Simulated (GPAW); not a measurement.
FeCu:

```xyz
2
Lattice="1.4383 -1.9879 0.0000 1.4383 1.9879 0.0000 0.0000 0.0000 4.1381" Properties=species:S:1:pos:R:3 pbc="T T T"
Cu    1.4383    0.0000    2.0691
Fe    0.0000    0.0000    0.0000
```

The cell comes from a database or a generator and needn't be the stable form of this composition.

Base run:

```yaml
Program: GPAW 26.7.0
Functional: BLYP
Potentials_or_basis: PAW data sets generated in the run's folder for this functional
Cutoff: 600 eV
Basis: pw
k_mesh: 8 × 8 × 5
Occupations: fermi-dirac, width 0.05 eV
Spin: collinear spin, ferromagnetic start
Starting_moments: "[0.6, 3.0] μB"
```

Its results: pressure 9.1 GPa; net moment 2.53 μB per cell; site moments Cu +0.07; Fe +2.47 μB.

**Question.** The run is repeated on the same cell with these changes: functional from BLYP to PBEsol. What comes out?

**Answer.** Pressure -5.1 GPa; net moment 2.60 μB per cell; site moments Cu +0.08; Fe +2.51 μB.

PBEsol binds more tightly than BLYP, so the same cell stands under less pressure.

Caveats: with these Cu and Au data sets, volumes or pressures lay over 1.5 % or 2 GPa off other programs in two to four cells of ten.

Wall-clock times with 2 atoms in the input: PBEsol band structure, 1.8 min; BLYP band structure, 1.8 min. They ran on one thread of Arm Neoverse V1. The times give a sense of scale, and aren't a controlled comparison. The hosts were shared, so the times are rough.
